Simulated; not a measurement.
Ir: the effect of functional

The system is Ir.

```xyz
1
Lattice="0.0000 1.9027 1.9027 1.9027 0.0000 1.9027 1.9027 1.9027 0.0000" Properties=species:S:1:pos:R:3 pbc="T T T"
Ir    0.0000    0.0000    0.0000
```

The cell isn't the ideal one: volume scaled by 0.98.

Alike in all runs:

```yaml
Program: an electronic-structure code
Task: single point
Potentials_or_basis: all-electron LAPW, scalar-relativistic
Cutoff: 289 eV (chosen from the basis error)
Basis_error_allowed: 0.001 eV/atom
k_mesh: 12 × 12 × 12
Occupations: fermi-dirac, width 0.05 eV
Spin: no spin polarisation
```

```csv
functional,pressure (GPa)
LDA,?
PBEsol,7.4
r2SCAN,12.1
```

Q: What does the run with functional LDA give?

A: Pressure 1.4 GPa.

Run times: 3 timed runs behind this took 14 to 17 s of wall time each, on one thread of Arm Neoverse N1. The hosts were shared with other jobs. The program was a development build.
